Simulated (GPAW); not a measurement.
SiC (Moissanite 3C), 2 atoms in the cell. It takes space group F-43m (No. 216, cubic). Conventional cell: a = 4.358 Å, b = 4.358 Å, c = 4.358 Å, α = 90.00°, β = 90.00°, γ = 90.00°. Si (site symmetry -43m) is surrounded by 4 C at 1.89 Å. C (site symmetry -43m) has 4 Si at 1.89 Å as nearest neighbours. 

```yaml
Program: GPAW 26.7.0
Task: equation of state
Functional: PBE0
Potentials_or_basis: GPAW PAW data sets (gpaw-data 1.2.1)
Cutoff: 600 eV
Basis: pw
k_mesh: 4 × 4 × 4
Occupations: fermi-dirac, width 0.05 eV
Spin: no spin polarisation
Maxiter: 60
Eos_scales: "[0.94, 0.96, 0.98, 1.0, 1.02, 1.04, 1.06]"
```

Potentials or basis: GPAW PAW data sets (gpaw-data 1.2.1), pw.

Launch:

```console
$ OMP_NUM_THREADS=1 python run.py
```

Hardware: 1 thread of Intel(R) Xeon(R) 6975P-C (Granite Rapids), with other jobs on the host.

Task: How long does it take, and how much memory?

Result: It took 34 min on 1 thread of Intel(R) Xeon(R) 6975P-C (Granite Rapids), on a shared host, peak memory 0.3 GiB. Counts: scf iterations 109, plane waves 656, bands 9, k points 8.
